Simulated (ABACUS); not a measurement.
## CaC2 under changes of volume

One of the cells (15.974 Å³/atom); the others are scaled copies at fixed shape and fractional positions:

```
CELL_PARAMETERS angstrom
-1.93430 1.93430 3.20211
1.93430 -1.93430 3.20211
1.93430 1.93430 -3.20211
ATOMIC_POSITIONS crystal
Ca 0.00000 0.00000 0.00000
C 0.40211 0.40211 0.00000
C 0.59789 0.59789 0.00000
```

The cell comes from a database or a generator and needn't be the stable form of this composition.

| Item | Value |
| --- | --- |
| Program | ABACUS 3.10.1 |
| Functional | PBEsol |
| Potentials or basis | PseudoDojo NC SR 0.4.1 PBEsol standard |
| Cutoff | 1116 eV |
| Density cutoff | 4463 eV |
| Basis | plane waves |
| k mesh | 10 × 10 × 10 |
| Occupations | fermi-dirac, width 0.05 eV |
| Spin | no spin polarisation |

```csv
volume (Å³/atom),energy over the lowest point (meV/atom),pressure (GPa),gap on the mesh (eV),largest force (eV/Å)
15.016,11.86,5.2,1.07,2.697
15.335,3.69,2.9,1.12,2.010
15.655,0.00,0.7,1.16,1.364
15.974,0.38,-1.2,1.21,0.757
16.294,?,?,?,?
16.613,11.89,-4.6,1.28,0.352
16.933,22.35,-6.0,1.31,0.858
```

Q: What does the run at 16.294 Å³/atom give?

A: Energy over the lowest point 4.46 meV/atom; pressure -3.0 GPa; gap on the mesh 1.24 eV; largest force 0.186 eV/Å.

Worked out: A Birch-Murnaghan fit of order 3 (a polynomial in V^(-2/3)) to the other rows has its minimum at 15.78 Å³/atom with B0 = V·E''(V) = 97 GPa and B' = 3.9 at fixed shape and positions, which overstates the stiffness. It gives 4.47 meV/atom at 16.294 Å³/atom, against the run's 4.46, and -dE/dV = -2.9 GPa, against -3.0. A parabola through the other rows of the gap, of slope 1.86 eV per unit of ln V there, gives 1.24 eV, against the run's 1.24.

Energies are extrapolated to zero smearing.

Caveats: forces of over 1 eV/Å show positions far from the minimum, so gaps and moduli don't describe the material at rest (some runs).

A mesh can miss the band edges.

Cost: 7 timed runs behind this (PBEsol equation of state; inputs of 3 atoms) needed 38 to 39 s of wall time each (median 38 s), on 4 MPI ranks of Intel Xeon Platinum 8175M (Skylake/Cascade Lake). Launch command: `OMP_NUM_THREADS=1 mpirun -np 4 abacus > log`. The hosts were shared, so the times are rough.
